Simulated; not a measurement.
# SnS: the cost of one run

Program: an electronic-structure code. Level of theory: DFT PBEsol, scalar-relativistic, plane waves, PAW. These are calculated values, not measurements.

The COD cell was measured well above room temperature, so it is larger than a cold one.

3 further runs of the same task are left out: 3 set aside as unsound or not needed.

## Step 1: The starting structure

The structure is orthorhombic, space group Cmcm (No. 63). The conventional cell has a = 4.038 Å, b = 11.303 Å, c = 4.039 Å, α = 90.00°, β = 90.00°, γ = 90.00°. Sn (site symmetry m2m) is surrounded by 5 S at 2.59 to 2.87 Å. Around S (site symmetry m2m) lie 5 Sn at 2.59 to 2.87 Å.

Coordinates:

```cif
data_structure
_symmetry_space_group_name_H-M 'Cmcm'
_symmetry_Int_Tables_number 63
_cell_length_a 4.0379
_cell_length_b 11.3035
_cell_length_c 4.0392
_cell_angle_alpha 90.000
_cell_angle_beta 90.000
_cell_angle_gamma 90.000
_cell_volume 184.36
loop_
_atom_site_label
_atom_site_type_symbol
_atom_site_symmetry_multiplicity
_atom_site_Wyckoff_symbol
_atom_site_fract_x
_atom_site_fract_y
_atom_site_fract_z
_atom_site_occupancy
Sn1 Sn 4 c 0.50000 0.62325 0.25000 1
S1 S 4 c 0.50000 0.85225 0.25000 1
```

It is the result of an earlier relaxation at this level (volume 23.04 Å³/atom; gap on the mesh: 0.03 eV).

## Step 2: A stricter relaxation

The response runs start from a cell at rest, found with their own mesh and filling of the bands.

File input.yaml:

```yaml
crystal:
  lattice:
    - [2.0189683018, -5.6517444044, 0.0]
    - [2.0189683018, 5.6517444044, 0.0]
    - [0.0, 0.0, 4.0391875755]
  atoms:
    - { symbol: Sn, position: [0.8767514129, 0.1232485871, 0.25] }
    - { symbol: Sn, position: [0.1232485871, 0.8767514129, 0.75] }
    - { symbol: S, position: [0.6477541418, 0.3522458582, 0.25] }
    - { symbol: S, position: [0.3522458582, 0.6477541418, 0.75] }
basis:
  ecutwfc: 420
kpoints:
  mp_grid: { grid: [10, 10, 10] }
hamiltonian:
  xc: pbesol
scf:
  occupations: { method: gaussian, width: 0.01 }
output:
  forces: true
  stress: true
  eigenvalues: true
relax:
  adjacent_minimum: "off"
  f_tol: 0.001
  max_steps: 60
  cell: { stress_tol: 0.01 }
```

Started as:

```sh
$ dft run input.yaml --threads 1 --pin off --max-ram 3072MiB --backend cpu --events-out ev --progress --plain --runs-dir out
```

What time and memory should one allow on 1 thread of AMD EPYC 7R43 (Zen 3), shared host?

About 2.1 min, with a peak of 0.68 GiB.
